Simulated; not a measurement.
Set up this calculation, as the native input.

```yaml
Task: band structure
Functional: r2SCAN
Potentials_or_basis: built-in PAW
Cutoff: "500 eV (not typed: the program's choice for these potentials)"
k_mesh: 7 × 7 × 4
Occupations: fermi-dirac, width 0.05 eV
Spin: no spin polarisation
Hubbard_terms: Ti d U = 5 eV
Path: "[[\"X\", \"G\", \"Y\"], [\"L\", \"G\", \"Z\"], [\"N\", \"G\", \"M\"], [\"R\", \"G\"]]"
Points_for_each_segment_of_the_path: 10
Hubbard_projectors: ortho-atomic (the default)
Double_counting: fll (the default)
```

Crystal: BaTiO3.

```
CELL_PARAMETERS angstrom
-3.80268 -0.05658 -0.02182
-0.02191 -0.03168 -4.13033
-0.11316 -7.97351 -0.06307
ATOMIC_POSITIONS crystal
Ba 0.04486 0.90917 0.49511
Ba 0.00815 0.92181 0.02441
Ti 0.45719 0.52057 0.20539
Ti 0.50232 0.47064 0.76225
O 0.48144 0.03993 0.24039
O 0.45629 0.07298 0.69357
O 0.53803 0.54059 0.44980
O 0.52906 0.55800 0.03050
O 0.98202 0.45740 0.26038
O 0.00064 0.50892 0.83819
```

The input as run:

input.yaml

```yaml
crystal:
  lattice:
    - [-3.80268156, -0.05658243, -0.02181512]
    - [-0.02191438, -0.03167986, -4.13033488]
    - [-0.11316485, -7.97351199, -0.06307272]
  atoms:
    - { symbol: Ba, position: [0.04486322, 0.90916552, 0.49511477] }
    - { symbol: Ba, position: [0.00814907, 0.9218096, 0.02441397] }
    - { symbol: Ti, position: [0.45719229, 0.52057169, 0.20538669] }
    - { symbol: Ti, position: [0.50231709, 0.47064326, 0.76225275] }
    - { symbol: O, position: [0.48144089, 0.03993233, 0.24039032] }
    - { symbol: O, position: [0.45628989, 0.07297889, 0.69356516] }
    - { symbol: O, position: [0.5380255, 0.54058565, 0.44980358] }
    - { symbol: O, position: [0.5290554, 0.55799572, 0.03050014] }
    - { symbol: O, position: [0.98202325, 0.45739828, 0.26038045] }
    - { symbol: O, position: [0.00064341, 0.50891906, 0.83819216] }
hamiltonian:
  xc: r2scan
  pseudopotentials: { kind: paw }
  hubbard: { sites: [{ species: Ti, l: d, u_eff: 5.0 }] }
kpoints:
  mp_grid: { grid: [7, 7, 4] }
  band_path:
    path:
      - [[0.0, -0.5, 0.0], [0.0, 0.0, 0.0], [-0.5, 0.0, 0.0]]
      - [[-0.5, -0.5, 0.0], [0.0, 0.0, 0.0], [0.0, 0.0, -0.5]]
      - [[0.0, -0.5, -0.5], [0.0, 0.0, 0.0], [-0.5, 0.0, -0.5]]
      - [[-0.5, -0.5, -0.5], [0.0, 0.0, 0.0]]
    npoints: 10
scf:
  occupations: { method: fermi_dirac, width: 0.05 }
  n_extra_bands: 25
output:
  forces: true
  stress: true
  eigenvalues: true
  fatbands: false
```

Potentials or basis: built-in PAW.

Command:

```console
$ dft run input.yaml --threads 4 --pin off --max-ram 11264MiB --backend cpu --events-out ev --progress --plain --runs-dir out
```

It gave:

```yaml
Pressure: 36.8 GPa
Largest_force: 28.105 eV/Å
Band_gap_on_the_k_mesh: 0.95 eV, indirect (least direct gap 1.04 eV)
Band_gap_along_the_path: 0.91 eV, indirect (least direct gap 1.00 eV)
```

Caveat: the pressure on the cell as given is tens of GPa; spin-orbit coupling is left out, which moves the levels of the heavy elements; the PAW data sets come from PBE, with cores solved anew for the run's functional, which leaves a small shift of forces and pressure; forces of over 1 eV/Å show positions far from the minimum, so gaps and moduli don't describe the material at rest.

Run time: 100 s on 4 threads of Arm Neoverse V2 (shared host), peak memory 1.5 GiB.
